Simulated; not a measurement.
# Si2W: a vibration from a frozen displacement

The calculation used an electronic-structure code, DFT PBE, scalar-relativistic, plane waves, PAW. The runs took a 420 eV cutoff, a Γ-centred 10×10×6 mesh and Gaussian smearing (0.15 eV). Spin–orbit coupling is left out, which matters for the heavy elements here. No spin polarisation. Energies are free energies at this smearing, counted from the undisturbed cell; pressure is positive in compression.

Reference structure (relaxed at this level; with this scan's settings it stands at 0.1 GPa):

```
Si W
1.0
     3.22900   -3.22900    0.00000
    -3.22900   -3.22900    0.00000
     0.00000    0.00000   -7.86683
Si W
8 4
Direct
  0.00000 0.00000 0.66543
  0.50000 0.00000 0.16543
  0.50000 0.50000 0.66543
  0.00000 0.50000 0.16543
  0.00000 0.00000 0.33457
  0.50000 0.00000 0.83457
  0.50000 0.50000 0.33457
  0.00000 0.50000 0.83457
  0.00000 0.50000 0.50000
  0.50000 0.50000 0.00000
  0.50000 0.00000 0.50000
  0.00000 0.00000 0.00000
```

Atom 9 (W) is moved by x along the Cartesian unit vector (0.000, 0.000, 1.000); the cell and all other atoms stay fixed. The cell's volume is 164.05 Å³; the moved atoms weigh 183.840 u together and the others 776.200 u. Some rows repeat others by symmetry and weren't run.

| x (Å) | ΔE (meV/cell) | total force on the moved atoms along the move (eV/Å) | pressure (GPa) |
| --- | --- | --- | --- |
| -0.1000 | 93.21 | 1.8781 | 0.3766 |
| -0.0900 | 75.40 | 1.6852 | 0.3158 |
| -0.0800 | 59.50 | 1.4941 | 0.2612 |
| -0.0600 | 33.41 | 1.1161 | 0.1705 |
| -0.0400 | 14.83 | 0.7421 | 0.1052 |
| -0.0200 | 3.70 | 0.3705 | 0.0658 |
| 0.0000 | 0.00 | 0.0000 | 0.0525 |
| 0.0200 | 3.70 | -0.3705 | 0.0658 |
| 0.0400 | 14.83 | -0.7421 | 0.1052 |
| 0.0600 | 33.41 | -1.1161 | 0.1705 |
| 0.0800 | 59.50 | -1.4941 | 0.2612 |
| 0.0900 | 75.40 | -1.6852 | 0.3158 |
| 0.1000 | 93.21 | -1.8781 | 0.3766 |

What frequency belongs to this motion?

The force constant is k = −dF/dx = 18.525 eV/Å², from the parabola through x = -0.0200, 0 and 0.0200. In every cell the moved atoms swing against the rest, so the mass is μ = m₁m₂/(m₁ + m₂) = 148.636 u, and ν̃ = 521.5 cm⁻¹ × √(|k|/μ) = 184 cm⁻¹. The pattern needn't be a normal mode: ν̃² is then a weighted mean of the squared nonzero frequencies at the zone centre of this cell, so it lies between the lowest and the highest of them.

How far does the harmonic law reach?

At x = -0.100 Å, kx²/2 = 92.63 meV against the computed 93.21 meV (+0.6 %): the well is still close to harmonic there.

The pressure changes with x². What does that say about the frequency under compression?

With E = k(V)x²/2, k ∝ V^(−2γ) and x scaling with the cell as V^(1/3), P − P0 = −∂E/∂V = (2γ − 2/3) ΔE/V. At x = 0.0400 Å, V(P − P0) = 164.05 × 0.05272 / 160.2 eV = 53.98 meV and ΔE = 14.83 meV, so γ = 1/3 + V(P − P0)/(2ΔE) = 2.15. This is the Grüneisen parameter of the motion under uniform scaling of the cell: shrinking the cell evenly by 1 % in volume raises the frequency by about 2.15 %.

In a metal these slopes depend on the k mesh and the smearing.

Cost: 7 runs of about 4.2 core-minutes in all, on Intel Xeon 6975P-C (Granite Rapids) (shared hosts).